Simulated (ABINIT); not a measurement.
# Ta2C in ABINIT: the effect of functional

The system is Ta2C.

```
CELL_PARAMETERS angstrom
3.10590 0.00000 0.00000
-1.55295 2.68979 0.00000
0.00000 0.00000 4.94640
ATOMIC_POSITIONS crystal
Ta 0.66667 0.33333 0.74799
Ta 0.33333 0.66667 0.25201
C 0.00000 0.00000 0.00000
```

Alike in all runs:

* Program: ABINIT 10.8.3 (patched build)
* Task: single point
* Potentials or basis: JTH PAW PBE v2.0
* Cutoff: 626 eV
* k mesh: 10 × 10 × 6
* Occupations: fermi-dirac, width 0.05 eV
* Spin: no spin polarisation

```csv
functional,pressure (GPa),largest force (eV/Å)
LDA,-8.3,0.11
PBEsol,-3.2,0.04
RPBE,7.4,0.33
BLYP,12.2,0.54
AM05,-4.5,0.04
r2SCAN,1.9,0.30
SCAN,-3.9,0.19
revPBE,6.4,0.30
PW91,?,?
WC,-2.1,0.09
```

Question: What does the run with functional PW91 give?

Answer: Pressure 3.7 GPa; largest force 0.24 eV/Å.

Caveats: the PAW data sets were made with another functional, which shifts forces and pressure a little.

Runs at the PBE level aren't shown here.

Timing: 10 timed runs behind this (inputs of 3 atoms) took 85 s to 5.1 min of wall time each (median 96 s), on one thread of Arm Neoverse V1. Of these: LDA single point, 85 s; r2SCAN single point, 5.1 min. Each time covers all that its run computed. The hosts were shared with other jobs.
